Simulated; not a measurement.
# GaP (F-43m): Ca in place of Ga, part 2 of 2

Aim: put Ca in place of Ga into a supercell of GaP (F-43m) with 32 atoms, relax the atoms and find what it costs and how the neighbours respond, in several charge states.

DFT PBEsol, scalar-relativistic, plane waves, PAW. The steps go on from the part before.

## 5. Charge -1, atoms relaxed

Input file input.yaml:

```yaml
crystal:
  lattice:
    - [5.4384489087, -5.4384489087, 5.4384489087]
    - [-5.4384489087, 5.4384489087, 5.4384489087]
    - [-5.4384489087, -5.4384489087, -5.4384489087]
  atoms:
    - { symbol: Ca, position: [0.25, 0.25, 0.5] }
    - { symbol: Ga, position: [0.5034484259, 0.25, 0.2457290357] }
    - { symbol: Ga, position: [0.75, 0.25, 0.0] }
    - { symbol: Ga, position: [-0.0042709643, 0.5034484259, 0.5] }
    - { symbol: Ga, position: [0.25, 0.5034484259, 0.2457290357] }
    - { symbol: Ga, position: [-0.0042709643, 0.25, 0.7534484259] }
    - { symbol: Ga, position: [0.75, 0.75, 0.5] }
    - { symbol: Ga, position: [0.5042709643, 0.5042709643, 0.0077193902] }
    - { symbol: Ga, position: [0.7577193902, 0.5042709643, 0.7542709643] }
    - { symbol: Ga, position: [-0.0034484259, 0.7422806098, 0.2465515741] }
    - { symbol: Ga, position: [0.5034484259, -0.0042709643, 0.5] }
    - { symbol: Ga, position: [0.25, 0.75, 0.0] }
    - { symbol: Ga, position: [0.7422806098, -0.0034484259, 0.2465515741] }
    - { symbol: Ga, position: [0.5042709643, 0.7577193902, 0.7542709643] }
    - { symbol: Ga, position: [-0.0034484259, -0.0034484259, -0.0077193902] }
    - { symbol: Ga, position: [0.25, -0.0042709643, 0.7534484259] }
    - { symbol: P, position: [0.25, -0.0322327841, 0.5] }
    - { symbol: P, position: [0.4954461161, -0.0015304419, 0.2484695581] }
    - { symbol: P, position: [0.753023442, 0.0045538839, 0.003023442] }
    - { symbol: P, position: [-0.0322327841, 0.25, 0.5] }
    - { symbol: P, position: [0.25, 0.25, 0.2177672159] }
    - { symbol: P, position: [-0.0015304419, -0.0015304419, 0.7454461161] }
    - { symbol: P, position: [0.746976558, 0.5015304419, 0.5] }
    - { symbol: P, position: [0.5015304419, 0.25, -0.003023442] }
    - { symbol: P, position: [0.746976558, 0.25, 0.7515304419] }
    - { symbol: P, position: [-0.0015304419, 0.4954461161, 0.2484695581] }
    - { symbol: P, position: [0.5015304419, 0.746976558, 0.5] }
    - { symbol: P, position: [0.25, 0.5015304419, -0.003023442] }
    - { symbol: P, position: [0.753023442, 0.753023442, 0.2545538839] }
    - { symbol: P, position: [0.5322327841, 0.5322327841, 0.7822327841] }
    - { symbol: P, position: [0.0045538839, 0.753023442, 0.003023442] }
    - { symbol: P, position: [0.25, 0.746976558, 0.7515304419] }
  host:
    lattice:
      - [0.0, 2.7192244544, 2.7192244544]
      - [2.7192244544, 0.0, 2.7192244544]
      - [2.7192244544, 2.7192244544, 0.0]
    atoms:
      - { symbol: Ga, position: [0.0, 0.0, 0.0] }
      - { symbol: P, position: [0.25, 0.25, 0.25] }
total_charge: -1
basis:
  ecutwfc: 420
  xc_grid: 2
kpoints:
  mp_grid: { grid: [2, 2, 2], shift: [0.5, 0.5, 0.5] }
hamiltonian:
  xc: pbesol
scf:
  occupations: { method: gaussian, width: 0.02 }
output:
  forces: true
  stress: false
  eigenvalues: true
  charged_corrections:
    defect_position: [0.25, 0.25, 0.5]
    epsilon: [[12.621, 0.0, 0.0], [0.0, 12.621, 0.0], [0.0, 0.0, 12.621]]
  write_density: true
  write_potential: true
  elf: true
  volumetric_format: npy
relax:
  adjacent_minimum: "off"
  f_tol: 0.03
  max_steps: 40
```

The run is started by

```console
$ dft run input.yaml --threads 8 --pin off --max-ram 16384MiB --backend cpu --events-out ev --progress --plain --runs-dir out
```

The log of the run, shortened:

```text
Warning: RAYON_NUM_THREADS=8 ignored (pool sized by the plan → 8); use --threads N
[...]
Pseudopotentials: kind: paw
Pseudopotential: Ca, paw, valence charge 10, recommended cutoff 420 eV (normal), Ca.paw
Pseudopotential: Ga, paw, valence charge 13, recommended cutoff 420 eV (normal), Ga.paw
Pseudopotential: P, paw, valence charge 5, recommended cutoff 420 eV (normal), P.paw
Functional definition: PBEsol
[...]
Crystal: 32 atoms, lattice volume = 643.406 Å³
[...]
Fermi energy:    7.819910 eV
[...]
--- Forces (eV/Å), atoms counted from 1 ---
  atom   1  Ca     0.00000000     0.00000000     0.00000000
  atom   2  Ga     0.00585047     0.01463393     0.00585047
  atom   3  Ga     0.00000000    -0.00000000     0.00000000
  atom   4  Ga    -0.00585047     0.00585047    -0.01463393
  atom   5  Ga     0.01463393     0.00585047     0.00585047
  atom   6  Ga    -0.00585047     0.01463393    -0.00585047
  atom   7  Ga     0.00000000    -0.00000000    -0.00000000
  atom   8  Ga    -0.00585047    -0.00585047     0.01463393
[...]
```

## 6. More of the same log: Ca_Ga, charge -1, atoms relaxed at the host's cell

Output, continued:

```text
  atom  16  Ga     0.01463393    -0.00585047    -0.00585047
  atom  17  P      0.00074490    -0.00074490    -0.00074490
  atom  18  P      0.00061267    -0.00216120     0.00216120
  atom  19  P      0.00216120     0.00061267    -0.00216120
  atom  20  P     -0.00074490     0.00074490    -0.00074490
  atom  21  P      0.00074490     0.00074490     0.00074490
  atom  22  P     -0.00216120    -0.00216120    -0.00061267
  atom  23  P      0.00216120    -0.00216120     0.00061267
  atom  24  P     -0.00216120    -0.00061267    -0.00216120
  atom  25  P      0.00216120    -0.00061267     0.00216120
  atom  26  P     -0.00216120     0.00061267     0.00216120
  atom  27  P     -0.00216120     0.00216120     0.00061267
  atom  28  P     -0.00061267    -0.00216120    -0.00216120
  atom  29  P      0.00216120     0.00216120    -0.00061267
  atom  30  P     -0.00074490    -0.00074490     0.00074490
  atom  31  P      0.00061267     0.00216120    -0.00216120
  atom  32  P     -0.00061267     0.00216120     0.00216120
  max |Σ_I F_I| component: 9.11e-18 eV/Å
--- Charged-cell corrections in eV (Makov–Payne, q = -1.000 e, ε = 12.621) ---
  F (periodic)     = -69787.099874  (uncorrected; the corrections below are reported, never added to it)
  E_corr1          = +0.190868  (monopole, q²α_M/2εL)
  F Makov-Payne    = -69786.909006  (F + E_corr1; no measured alignment; for a localised charge, not one spread in a band: unchecked)
  no potential alignment in this run, which stands beside a crystal: run the host's input off dft write-host-input, and read the two finished runs by dft place-levels (neither reads a slab, a wire or a sheet, whose cell leaves a vacuum)
--- Band table (eV) ---
  k-point 0: bands = ["-31.9984", "-13.2280", "-13.2280", "-13.2280", "-7.5554", "-7.5523", "-7.5523", "-7.5523", "-7.5502", "-7.5502", "-7.5496", "-7.5496", "-7.5496", "-7.5334", "-7.5334", "-7.5334", "-7.4996", "-7.4908", "-7.4908", "-7.4908", "-7.4402", "-7.4402", "-7.4402", "-7.4383", "-7.4383", "-7.4359", "-7.4359", "-7.4359", "-7.4206", "-7.4206", "-7.4173", "-7.4173", "-7.4173", "-7.4151", "-7.4151", "-7.4151", "-7.4080", "-7.4080", "-7.4080", "-7.4075", "-7.4024", "-7.3975", "-7.3975", "-7.3948", "-7.3948", "-7.3948", "-7.3917", "-7.3917", "-7.3917", "-7.3706", "-7.3706", "-7.3706", "-7.3682", "-7.3682", "-7.3682", "-7.3659", "-7.3659", "-7.3640", "-7.3640", "-7.3640", "-7.3591", "-7.3463", "-7.3461", "-7.3461", "-7.3461", "-7.3416", "-7.3416", "-7.3416", "-7.3413", "-7.3413", "-7.3413", "-7.3375", "-7.3375", "-7.3225", "-7.3225", "-7.3225", "-7.3089", "-7.3089", "-7.3089", "-4.7313", "-4.7313", "-4.7313", "-4.3494", "-3.0962", "-3.0962", "-3.0962", "-3.0784", "-3.0784", "-3.0728", "-3.0728", "-3.0728", "-2.7269", "-2.7269", "-2.7269", "-2.2226", "0.8227", "0.8227", "0.8281", "0.8281", "0.8281", "0.8548", "0.8548", "0.8548", "1.1248", "1.1248", "1.1248", "2.6578", "3.1952", "3.1952", "3.1952", "3.4853", "3.6852", "3.6852", "3.6852", "3.7863", "3.7863", "3.7863", "3.8572", "3.8572", "4.1517", "4.1517", "4.1517", "4.9443", "4.9459", "4.9459", "4.9459", "4.9575", "4.9575", "5.1389", "5.1389", "5.1389", "5.6896", "5.6920", "5.6920", "5.6920", "6.3810", "6.3810", "6.4231", "6.4231", "6.4231", "6.9203", "6.9203", "6.9203", "9.1569", "9.1569", "9.1569", "9.3169", "9.3169", "9.3169", "9.3384", "9.3831", "9.3831", "9.3831", "9.4706", "9.4706", "9.8703", "9.8703", "9.8703", "11.0816", "11.4314", "11.4314", "11.6191", "11.6191", "11.6191", "11.7183", "11.7183", "11.7183", "11.8195", "11.8195", "11.8936", "11.8936", "11.8936", "12.3181", "12.3181", "12.3181"]
  k-point 1: bands = ["-31.9984", "-13.2280", "-13.2280", "-13.2280", "-7.5635", "-7.5635", "-7.5610", "-7.5488", "-7.5462", "-7.5462", "-7.5443", "-7.5397", "-7.5335", "-7.5330", "-7.5330", "-7.5267", "-7.5177", "-7.5024", "-7.5024", "-7.4714", "-7.4436", "-7.4436", "-7.4337", "-7.4336", "-7.4321", "-7.4321", "-7.4295", "-7.4294", "-7.4280", "-7.4280", "-7.4276", "-7.4245", "-7.4245", "-7.4243", "-7.4208", "-7.4107", "-7.4077", "-7.4077", "-7.4065", "-7.4058", "-7.4015", "-7.4015", "-7.3970", "-7.3933", "-7.3933", "-7.3909", "-7.3860", "-7.3860", "-7.3855", "-7.3805", "-7.3774", "-7.3737", "-7.3706", "-7.3706", "-7.3638", "-7.3610", "-7.3585", "-7.3585", "-7.3558", "-7.3549", "-7.3549", "-7.3516", "-7.3516", "-7.3506", "-7.3488", "-7.3449", "-7.3420", "-7.3420", "-7.3418", "-7.3416", "-7.3381", "-7.3367", "-7.3367", "-7.3254", "-7.3226", "-7.3226", "-7.3099", "-7.3088", "-7.3081", "-5.1738", "-4.2788", "-4.1838", "-4.1838", "-3.9682", "-3.4693", "-3.4143", "-3.4143", "-3.3618", "-2.9392", "-2.8147", "-2.7216", "-2.7216", "-2.2544", "-2.2325", "-2.2325", "0.3228", "0.4242", "0.7216", "0.7510", "0.7510", "0.8001", "0.9202", "1.0001", "1.0001", "1.4119", "2.3619", "2.6734", "2.7496", "2.7496", "3.0581", "3.2126", "3.2532", "3.2532", "3.8230", "3.9052", "4.0039", "4.0039", "4.3932", "4.5753", "4.5753", "4.5839", "4.6502", "4.6543", "4.6543", "4.6663", "4.6927", "4.7598", "4.7598", "5.1784", "5.2096", "5.2096", "5.6174", "5.7711", "5.8528", "5.8528", "5.8576", "6.0330", "6.2409", "6.2421", "6.2421", "6.3703", "6.9191", "6.9191", "8.7195", "9.4080", "9.6240", "9.6240", "9.6690", "9.7198", "9.7198", "9.8986", "9.9418", "10.0593", "10.1894", "10.3035", "10.3956", "10.3956", "10.4331", "10.6002", "10.6273", "10.6273", "10.7877", "11.1466", "11.1793", "11.2345", "11.2345", "11.2936", "11.6323", "11.7024", "11.7024", "11.8618", "11.9386", "11.9386", "11.9644", "12.1109"]
--- Relaxed structure (3 steps of the walk, 3 accepted, 0 SCFs on fresh bases) ---
  F+E_penalty+E_count = -69787.09987371 eV   max|allowed force component| = 1.463e-2 eV/Å
  atoms:
    - { symbol: Ca, position: [0.25, 0.25, 0.5] }
    - { symbol: Ga, position: [0.5018332595934336, 0.25, 0.24511854748500925] }
    - { symbol: Ga, position: [0.75, 0.25, 0.0] }
    - { symbol: Ga, position: [-0.00488145251499077, 0.5018332595934336, 0.5] }
    - { symbol: Ga, position: [0.25, 0.5018332595934336, 0.24511854748500925] }
    - { symbol: Ga, position: [-0.004881452514990808, 0.25, 0.7518332595934335] }
    - { symbol: Ga, position: [0.75, 0.75, 0.5] }
    - { symbol: Ga, position: [0.5048814525149907, 0.5048814525149907, 0.00671471210842424] }
    - { symbol: Ga, position: [0.7567147121084243, 0.5048814525149907, 0.7548814525149907] }
    - { symbol: Ga, position: [-0.0018332595934335005, 0.7432852878915757, 0.24816674040656647] }
    - { symbol: Ga, position: [0.5018332595934336, -0.00488145251499077, 0.5] }
    - { symbol: Ga, position: [0.25, 0.75, 0.0] }
    - { symbol: Ga, position: [0.7432852878915757, -0.0018332595934335005, 0.24816674040656647] }
    - { symbol: Ga, position: [0.5048814525149907, 0.7567147121084243, 0.7548814525149907] }
    - { symbol: Ga, position: [-0.0018332595934335038, -0.001833259593433503, -0.0067147121084242395] }
    - { symbol: Ga, position: [0.25, -0.004881452514990808, 0.7518332595934335] }
    - { symbol: P, position: [0.25, -0.029213755222816107, 0.5] }
    - { symbol: P, position: [0.49519883765107364, -0.001984635419706046, 0.248015364580294] }
    - { symbol: P, position: [0.7528165269292204, 0.004801162348926358, 0.002816526929220242] }
    - { symbol: P, position: [-0.029213755222816107, 0.25, 0.5] }
    - { symbol: P, position: [0.25, 0.25, 0.2207862447771839] }
    - { symbol: P, position: [-0.0019846354197060045, -0.0019846354197060045, 0.7451988376510736] }
    - { symbol: P, position: [0.7471834730707796, 0.501984635419706, 0.5000000000000001] }
    - { symbol: P, position: [0.501984635419706, 0.24999999999999994, -0.0028165269292204226] }
    - { symbol: P, position: [0.7471834730707796, 0.25, 0.751984635419706] }
    - { symbol: P, position: [-0.001984635419706046, 0.49519883765107364, 0.248015364580294] }
    - { symbol: P, position: [0.501984635419706, 0.7471834730707796, 0.5000000000000001] }
    - { symbol: P, position: [0.24999999999999994, 0.501984635419706, -0.0028165269292204226] }
    - { symbol: P, position: [0.7528165269292204, 0.7528165269292204, 0.25480116234892647] }
    - { symbol: P, position: [0.5292137552228161, 0.5292137552228161, 0.7792137552228161] }
    - { symbol: P, position: [0.004801162348926358, 0.7528165269292204, 0.002816526929220242] }
    - { symbol: P, position: [0.25, 0.7471834730707796, 0.751984635419706] }
```

Run time: 21 s. Hardware: 8 threads of Arm Neoverse V2, shared host; peak memory 1.5 GiB.

Step by step:

```csv
step,energy from step 1 (eV/cell),largest force component (eV/Å)
1,0.0000,0.1417
2,-0.0226,0.0676
3,-0.0274,0.0146
```

Step 1 is the start.

The largest move, 0.03 Å, is shared by several atoms, P20 among them.

Result: free energy -69787.100 eV, gap on the mesh 1.80 eV.

Density in a lattice plane of the grid's cell (edges 9.42 and 9.42 Å, at 0.250 of the third edge), which holds Ca and Ga and P.

Ten even steps from ' ' (0.00 e/Å³) to '@' (52.31 e/Å³):
```
                                    ..          
                                                
                                                
..                                              
@@..                                          ::
..                                              
                                                
                                                
                                                
            ..                                  
                                                
                                                
                                                
                                                
                      ..@@::                    
                      ....                      
                                                
                                                
                                    ..          
                                  ..@@..        
```
Columns run along the first of these edges and rows up along the second, over one cell in 24 and 20 even steps from the bottom left corner. Atoms in the plane (fractional): Ca at (0.25, 0.50), Ga at (0.50, 0.25), Ga at (0.75, 0.00), Ga at (1.00, 0.75), P at (0.97, 0.50), P at (0.25, 0.22), P at (0.50, 1.00), P at (0.75, 0.75).

ELF in the same plane.

Values, 12 rows by 12 columns:
```
0.12 0.16 0.07 0.02 0.33 0.79 0.68 0.72 0.26 0.28 0.48 0.14
0.24 0.25 0.16 0.02 0.14 0.37 0.24 0.10 0.72 0.91 0.78 0.47
0.43 0.26 0.11 0.02 0.03 0.03 0.02 0.24 0.68 0.02 0.90 0.23
0.30 0.44 0.14 0.01 0.02 0.04 0.03 0.37 0.79 0.69 0.58 0.26
0.85 0.86 0.08 0.84 0.55 0.02 0.03 0.14 0.33 0.14 0.17 0.84
0.02 0.92 0.67 0.74 0.84 0.01 0.02 0.02 0.02 0.02 0.66 0.35
0.79 0.39 0.55 0.67 0.08 0.14 0.11 0.16 0.07 0.05 0.66 0.69
0.21 0.04 0.39 0.92 0.86 0.44 0.26 0.25 0.16 0.03 0.22 0.29
0.02 0.21 0.79 0.02 0.85 0.30 0.43 0.24 0.12 0.01 0.02 0.02
0.02 0.29 0.69 0.35 0.84 0.26 0.23 0.47 0.14 0.11 0.18 0.10
0.02 0.22 0.66 0.66 0.17 0.58 0.90 0.78 0.48 0.25 0.26 0.18
0.01 0.03 0.05 0.02 0.14 0.69 0.02 0.91 0.28 0.50 0.25 0.11
```
Columns run along the first of these edges and rows up along the second, over one cell in 12 and 12 even steps from the bottom left corner. Atoms in the plane (fractional): Ca at (0.25, 0.50), Ga at (0.50, 0.25), Ga at (0.75, 0.00), Ga at (1.00, 0.75), P at (0.97, 0.50), P at (0.25, 0.22), P at (0.50, 1.00), P at (0.75, 0.75).

Both are smooth fields of the valence electrons: close to the nuclei they are not physical.

Outside the cores ELF peaks at 0.94 on the P–Ca line, 0.9 Å from P; 0.91 on the P–Ga line, 0.8 Å from P.

## 7. The neighbours

| state | neighbours of the first change (round the atom where it ends) | largest move from the ideal sites (Å) | cell moment (μB) | gap on the mesh (eV) |
| --- | --- | --- | --- | --- |
| ideal sites | 4 P at 2.35 Å |  | 0.00 |  |
| charge 0 | 4 P at 2.66 Å | 0.30 | 1.00 | none |
| charge -1 | 4 P at 2.63 Å | 0.28 | 0.00 | 1.80 |

## 8. Charge states against the Fermi level

dft place-levels adds the point-charge and alignment terms and sets the Fermi level at the host's valence top:

```csv
charge,point-charge term (eV),alignment (eV),energy over the neutral state (eV)
0,0.00,0.00,0.00
-1,0.19,-0.11,-0.06
```

```csv
Fermi level (eV),lowest charge
0.00,-1
0.18,-1
0.36,-1
0.54,-1
0.73,-1
0.91,-1
1.09,-1
1.27,-1
1.45,-1
```

## 9. Outcome

What follows sums up all 2 parts.

| quantity | value |
| --- | --- |
| formation energy, neutral | 1.38 eV |
| largest move, neutral | 0.30 Å |
| host gap | 1.45 eV |
| transition levels over the valence top | (0/-1) -0.06 eV |

With atoms taken from and given to the elements' standard states, the neutral defect costs 1.38 eV; that is one limit of the chemical potentials, and it holds no correction for gases. In the neutral cell the 4 nearest neighbours move out by 0.30 Å on average. With charge the mean shift is +0.27 Å at -1. Charge -1 is lowest over the whole gap. The level (0/-1) falls outside the gap. The program doubts the potential alignment. The levels are placed in the host's semilocal Kohn-Sham gap. A cell of 32 atoms is small: the defect feels its images, and no test of size was made.
